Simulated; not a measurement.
A 3-atom cell of SnSeS (P3m1) from a materials database, relaxed with r2SCAN+rVV10: it is trigonal, P3m1 (No. 156); conventional cell a = 3.744 Å, c = 6.097 Å, 24.67 Å³ an atom. Around Sn lie 3 S at 2.60 Å and 3 Se at 2.68 Å; around Se lie 3 Sn at 2.68 Å; around S lie 3 Sn at 2.60 Å. One-shot G0W0@r2SCAN on a 6×6×2 mesh (contour deformation, no spin-orbit coupling), from an r2SCAN gap of 1.315 eV over the mesh points (the G0W0 gap is indirect on the mesh); the number N of bands summed and the screening cutoff rise together. Calculated for a static, non-magnetic cell.

```csv
N,cutoff (eV),1000/N,G0W0 gap (eV)
138,80,7.246,1.817
296,140,3.378,1.838
```

**Lay a straight line in 1000/N through these rows.** The slope is -0.0054 eV per unit of 1000/N and the intercept 1.856 eV.

**Predict the gap at N = 529 (210 eV).** 1.856 + (-0.0054) × 1.890 = 1.846 eV; the run gives 1.846 eV, 0.000 eV from the line.

**With that run's result added, what limit do the last two rows suggest?** Their slope is (1.846 − 1.838)/(1.890 − 3.378) = -0.0054, which meets 1/N = 0 at 1.86 eV, against 1.856 eV from the first line. The two lines nearly agree; the k mesh isn't extrapolated.

Spin-orbit coupling is left out, which matters wherever the heavy atoms make up the band edges.

Run times: 3 timed runs behind this (inputs of 3 atoms) took 50 s to 19 min of wall time each, on 2 threads of Arm Neoverse V2. Launch command: `dft run input.yaml --threads 2 --pin off --max-ram 3686MiB --backend cpu --events-out ev --progress --plain --runs-dir out`. The hosts were shared, so the times are rough. The program was a development build.
